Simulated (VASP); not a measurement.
# Assorted systems: A machine-learned force field tested on fresh DFT frames

PBE, machine-learned force field (refit, tested on fresh DFT frames), VASP 6.6.1. Cutoff, mesh and other numerical settings are chosen for each system.

| System | Space group | Temperature the field is meant for (K) | Force error on fresh DFT frames (meV/Å) | Energy error on fresh frames (meV/atom) | Stress error on fresh frames (kbar) | Force error on the frames not used to choose settings (meV/Å) |
|---|---|---|---|---|---|---|
| Si | Fd-3m | 300 | 16.2 | 0.18 | 0.32 | 16.6 |
| CdSiP₂ | I-42d | 300 | 9.9 | 0.14 | 0.36 | 9.6 |
| MgS | P6_3mc | 780 | 18.9 | 0.48 | 1.09 | 17.8 |
| GaAgS₂ | I-42d | 300 | 13.7 | 0.27 | 0.39 | 9.3 |
| CdS | Pmmn | 500 | 41.2 | 1.16 | 2.50 | 41.1 |
| PbS | Cmc2_1 | 300 | 30.6 | 0.94 | 1.05 | 26.9 |
| LiCl | P6_3mc | 300 | 4.1 | 0.10 | 0.10 | 3.7 |
| Ge | Fd-3m | 700 | ? | ? | ? | ? |
| Mg₂Ge | Fm-3m | 900 | 53.7 | 1.50 | 3.57 | 52.3 |

What does the same calculation give for Ge?

## Answer

Force error on fresh DFT frames (meV/Å): 38.3; Energy error on fresh frames (meV/atom): 0.68; Stress error on fresh frames (kbar): 0.53; Force error on the frames not used to choose settings (meV/Å): 36.7.

Limits: noted for CdSiP₂, MgS, GaAgS₂, CdS, PbS, LiCl, Mg₂Ge: the test rests on 8 frames at one temperature; noted for Si, Ge: the test rests on 14 frames at one temperature; not each row is the stable structure of its compound or element.

## Input for MgS (P6_3mc)

INCAR.step1:
```
SYSTEM = MgS
LCHARG = .False.
LWAVE = .False.
ML_LMLFF = .True.
ML_MODE = refit
```

INCAR.step2:
```
SYSTEM = MgS
IBRION = 0
ISIF = 2
ISYM = 0
LANGEVIN_GAMMA = 10 10
LCHARG = .False.
LWAVE = .False.
MDALGO = 3
ML_IERR = 50
ML_LMLFF = .True.
ML_MODE = run
ML_OUTBLOCK = 10
NSW = 4000
POTIM = 2
RANDOM_SEED = 4711 0 0
TEBEG = 780
TEEND = 780
```

INCAR.step3:
```
SYSTEM = MgS
ALGO = Normal
EDIFF = 1E-6
ENCUT = 340
GGA = PE
IBRION = 11
ISIF = 2
ISMEAR = 0
ISYM = 0
KPAR = 4
LASPH = .True.
LCHARG = .False.
LREAL = Auto
LWAVE = .False.
NCORE = 2
NELM = 80
NELMIN = 4
NSW = 8
PREC = Normal
SIGMA = 0.05
```

INCAR.step4:
```
SYSTEM = MgS
IBRION = 11
ISIF = 2
ISYM = 0
LCHARG = .False.
LWAVE = .False.
ML_IERR = 1
ML_LMLFF = .True.
ML_MODE = run
ML_OUTPUT_MODE = 1
NSW = 8
```

KPOINTS.step1:
```
k-points
0
Gamma
  1 1 1
```

KPOINTS.step3:
```
k-points
0
Gamma
  2 1 2
```

POSCAR.step1:
```
MgS
1.0
    8.0692448136      0.0000000000      0.0000000000
   -6.0519336102     10.4822564970      0.0000000000
    0.0000000000      0.0000000000      6.4322941800
S Mg
12 12
Direct
    0.3333333334      0.1111111111      0.8792441500
    0.3333333333      0.4444444444      0.8792441500
    0.3333333334      0.7777777778      0.8792441500
    0.8333333334      0.1111111111      0.8792441500
    0.8333333333      0.4444444444      0.8792441500
    0.8333333334      0.7777777778      0.8792441500
    0.1666666666      0.2222222222      0.3792441500
    0.1666666666      0.5555555556      0.3792441500
    0.1666666667      0.8888888889      0.3792441500
    0.6666666667      0.2222222222      0.3792441500
    0.6666666667      0.5555555556      0.3792441500
    0.6666666667      0.8888888889      0.3792441500
    0.1666666666      0.2222222222      0.9957548500
    0.1666666666      0.5555555556      0.9957548500
    0.1666666667      0.8888888889      0.9957548500
    0.6666666667      0.2222222222      0.9957548500
    0.6666666667      0.5555555556      0.9957548500
    0.6666666667      0.8888888889      0.9957548500
    0.3333333334      0.1111111111      0.4957548500
    0.3333333333      0.4444444444      0.4957548500
    0.3333333334      0.7777777778      0.4957548500
    0.8333333334      0.1111111111      0.4957548500
    0.8333333333      0.4444444444      0.4957548500
    0.8333333334      0.7777777778      0.4957548500
```

POSCAR.step2:
```
MgS
1.0
    8.069252287173      0.000000000000      0.000000000000
   -6.051939215380     10.482266205456      0.000000000000
    0.000000000000      0.000000000000      6.432300137462
S Mg
12 12
Direct
    0.333333333400      0.111111111100      0.879244150000
    0.333333333300      0.444444444400      0.879244150000
    0.333333333400      0.777777777800      0.879244150000
    0.833333333400      0.111111111100      0.879244150000
    0.833333333300      0.444444444400      0.879244150000
    0.833333333400      0.777777777800      0.879244150000
    0.166666666600      0.222222222200      0.379244150000
    0.166666666600      0.555555555600      0.379244150000
    0.166666666700      0.888888888900      0.379244150000
    0.666666666700      0.222222222200      0.379244150000
    0.666666666700      0.555555555600      0.379244150000
    0.666666666700      0.888888888900      0.379244150000
    0.166666666600      0.222222222200      0.995754850000
    0.166666666600      0.555555555600      0.995754850000
    0.166666666700      0.888888888900      0.995754850000
    0.666666666700      0.222222222200      0.995754850000
    0.666666666700      0.555555555600      0.995754850000
    0.666666666700      0.888888888900      0.995754850000
    0.333333333400      0.111111111100      0.495754850000
    0.333333333300      0.444444444400      0.495754850000
    0.333333333400      0.777777777800      0.495754850000
    0.833333333400      0.111111111100      0.495754850000
    0.833333333300      0.444444444400      0.495754850000
    0.833333333400      0.777777777800      0.495754850000
```

POSCAR.step3:
```
MgS
1.0
    8.069252000000      0.000000000000      0.000000000000
   -6.051939000000     10.482266000000      0.000000000000
    0.000000000000      0.000000000000      6.432300000000
S Mg
12 12
Direct
    0.369083650000      0.039922420000      0.912430010000
    0.305256630000      0.375677740000      0.905789720000
    0.336051020000      0.716782930000      0.851844260000
    0.848596330000      0.049431750000      0.879089270000
    0.784376960000      0.369050010000      0.886493310000
    0.835853940000      0.710502180000      0.864338640000
    0.187171430000      0.164987290000      0.380462320000
    0.164609050000      0.493673510000      0.411535090000
    0.154905230000      0.839009940000      0.409002860000
    0.666234030000      0.166655840000      0.390699600000
    0.661240830000      0.503612730000      0.396160400000
    0.655315080000      0.838353760000      0.370816250000
    0.167728800000      0.140074940000      1.015679760000
    0.161915270000      0.491639140000      0.977140200000
    0.158460530000      0.825686430000      1.008737340000
    0.706093410000      0.170590930000      1.009639660000
    0.640343540000      0.491406970000      1.024359190000
    0.707912470000      0.828698070000      0.993197380000
    0.366044800000      0.062138500000      0.567316340000
    0.323818750000      0.391280780000      0.527600000000
    0.330873740000      0.702430400000      0.463525960000
    0.837927000000      0.073929930000      0.481805570000
    0.837376060000      0.396028210000      0.514027180000
    0.814908670000      0.719653370000      0.473906080000
```

POSCAR.test:
```
  0.301705160000    0.036230230000    0.817513740000
  0.315398770000    0.346866220000    0.826827780000
  0.319291840000    0.697258590000    0.805155860000
  0.816258720000    0.043027290000    0.837472160000
  0.833169540000    0.375106870000    0.842684890000
  0.832945630000    0.707281630000    0.807009330000
  0.148222160000    0.157729310000    0.364610570000
  0.190937810000    0.514472980000    0.315917850000
  0.151323860000    0.830956140000    0.292395650000
  0.679086360000    0.177194350000    0.356849220000
  0.646596390000    0.498770800000    0.334620110000
  0.675340310000    0.840007830000    0.298116840000
  0.125905310000    0.123306960000    0.984975260000
  0.173866910000    0.468383530000    0.944893470000
  0.164233850000    0.812911710000    0.918708360000
  0.648633850000    0.164823380000    0.959621550000
  0.647296930000    0.472566670000    0.928242030000
  0.667729440000    0.822862790000    0.936976240000
  0.324117300000    0.048101400000    0.445997700000
  0.327221550000    0.386489790000    0.430561620000
  0.318374850000    0.727271950000    0.406812190000
  0.828620920000    0.053332720000    0.388186600000
  0.819925540000    0.403431410000    0.458186330000
  0.806863400000    0.712352990000    0.456704230000

  0.344734220000    0.087151440000    0.830941990000
  0.313787390000    0.401742860000    0.790448550000
  0.370478520000    0.736268560000    0.772184140000
  0.827983130000    0.082311040000    0.781552150000
  0.855623380000    0.450284950000    0.816993740000
  0.853059860000    0.743594280000    0.827513510000
  0.194334750000    0.195179760000    0.282906090000
  0.163326730000    0.548114200000    0.269836270000
  0.188074860000    0.871493070000    0.296801040000
  0.685753690000    0.195662790000    0.320001060000
  0.663127740000    0.535751250000    0.313896940000
  0.697214870000    0.863926160000    0.277011650000
  0.136872090000    0.178555930000    0.940778080000
  0.199424930000    0.529305060000    0.920609350000
  0.196039120000    0.865680170000    0.925681980000
  0.658086310000    0.206333530000    0.929638440000
  0.658943710000    0.529260880000    0.927070560000
  0.688791580000    0.866011390000    0.902768220000
  0.358423140000    0.089543270000    0.461607570000
  0.311998780000    0.428697510000    0.401303050000
  0.363804410000    0.767449960000    0.399496020000
  0.888616330000    0.098855690000    0.420145970000
  0.820301510000    0.417170020000    0.444850720000
  0.842295290000    0.750750980000    0.449348030000

  0.324321640000    0.083179970000    0.777740520000
  0.356027510000    0.440141280000    0.784017680000
  0.300548460000    0.742143660000    0.745877130000
  0.826518470000    0.042405040000    0.791868270000
  0.838996680000    0.363692030000    0.773066150000
  0.804622460000    0.690862410000    0.765523100000
  0.183951700000    0.158230650000    0.290090010000
  0.180527160000    0.501320640000    0.265639760000
  0.158266360000    0.831577060000    0.294057160000
  0.688609070000    0.150023580000    0.249536950000
  0.674635970000    0.485324680000    0.279879530000
  0.665477300000    0.840749910000    0.230291660000
  0.161211950000    0.194052860000    0.868795220000
  0.178541020000    0.542008920000    0.888746030000
  0.136812740000    0.846579490000    0.898626290000
  0.644689810000    0.137671630000    0.904461240000
  0.687956160000    0.486743810000    0.883866400000
  0.653639470000    0.819704920000    0.838005280000
  0.369879990000    0.047291750000    0.357786960000
  0.321522590000    0.370248070000    0.396673560000
  0.329862800000    0.711567180000    0.385082510000
  0.865301840000    0.040372880000    0.404072620000
  0.869759510000    0.384434630000    0.360013240000
  0.825566600000    0.715889440000    0.340773890000

[... 45 lines left out ...]
  0.337942750000    0.742125880000    0.423259350000
  0.821781090000    0.080280070000    0.426404190000
  0.808482390000    0.392185430000    0.434968040000
  0.827826750000    0.744636010000    0.418043060000

  0.360430610000    0.095713090000    0.819906610000
  0.351774230000    0.426126150000    0.821127570000
  0.350494590000    0.731681270000    0.870085220000
  0.878845430000    0.118724040000    0.808066610000
  0.851406030000    0.433139560000    0.840976630000
  0.870803160000    0.772830130000    0.878410550000
  0.199748590000    0.189151210000    0.300345470000
  0.176511470000    0.523266710000    0.381790910000
  0.193554790000    0.840700440000    0.340653080000
  0.684395780000    0.174514550000    0.306482030000
  0.696607810000    0.526461950000    0.315653690000
  0.693546710000    0.872324400000    0.323711350000
  0.197627950000    0.198136940000    0.934628810000
  0.184869590000    0.519185840000    0.967427760000
  0.202275660000    0.874648240000    0.931610760000
  0.693979570000    0.196900170000    0.915470430000
  0.688878370000    0.545075410000    0.931287100000
  0.702732600000    0.883584620000    0.965361340000
  0.356961680000    0.062381180000    0.440741920000
  0.350639360000    0.409229700000    0.475944290000
  0.366000130000    0.727606360000    0.499140360000
  0.881654280000    0.070144950000    0.467818920000
  0.841324800000    0.401602780000    0.449734880000
  0.852220020000    0.748883590000    0.469143000000

  0.272794160000    0.075092040000    0.790059960000
  0.321534530000    0.448654750000    0.840168080000
  0.332797990000    0.758470150000    0.784580140000
  0.785599760000    0.090172840000    0.822423270000
  0.803163850000    0.443731690000    0.824443210000
  0.811250840000    0.772233100000    0.796878200000
  0.127883840000    0.228963170000    0.285640630000
  0.124860840000    0.526952120000    0.310465010000
  0.115186420000    0.880594790000    0.282955050000
  0.613250290000    0.213838560000    0.253369990000
  0.628871270000    0.551529680000    0.339645650000
  0.605392950000    0.875919310000    0.322827820000
  0.136154000000    0.210002200000    0.893280390000
  0.114760780000    0.536706760000    0.933652690000
  0.129118830000    0.852800800000    0.898564460000
  0.605819470000    0.207727460000    0.878882660000
  0.649637180000    0.565764700000    0.961935840000
  0.658906950000    0.880206800000    0.944275010000
  0.300334540000    0.107835640000    0.387918430000
  0.307768340000    0.430988010000    0.444317580000
  0.260800980000    0.764448650000    0.399140480000
  0.790291750000    0.112527550000    0.388257030000
  0.812677980000    0.447224130000    0.462938220000
  0.780387850000    0.783608970000    0.414568620000
```

1 further input file isn't shown.

Commands (each step's output is kept before the next begins):
```
cat potpaw_PBE.64/S/POTCAR potpaw_PBE.64/Mg/POTCAR > POTCAR
cp ../ML_AB.train ML_AB
cp INCAR.step1 INCAR
cp KPOINTS.step1 KPOINTS
cp POSCAR.step1 POSCAR
mpirun -np 8 vasp_gam > vasp.out
cp ML_FFN ../ML_FF.fit
cp ML_FFN ML_FF
cp INCAR.step2 INCAR
cp POSCAR.step2 POSCAR
mpirun -np 8 vasp_gam > vasp.out
# POSCAR.test: 7 further structures after the one in POSCAR, taken evenly from XDATCAR of a force-field run
cp INCAR.step3 INCAR
cp KPOINTS.step3 KPOINTS
cp POSCAR.step3 POSCAR
mpirun -np 8 vasp_std < POSCAR.test > vasp.out
# POSCAR.test: 7 further structures after the one in POSCAR, taken evenly from XDATCAR of a force-field run
cp INCAR.step4 INCAR
cp KPOINTS.step1 KPOINTS
mpirun -np 8 vasp_gam < POSCAR.test > vasp.out
```

Cost: 9 timed runs behind this (inputs of 16 to 64 atoms) took 28 s to 6.1 min of wall time each (median 94 s), on 4 to 8 MPI ranks of various AMD EPYC and Intel Xeon processors. The hosts were shared with other jobs.
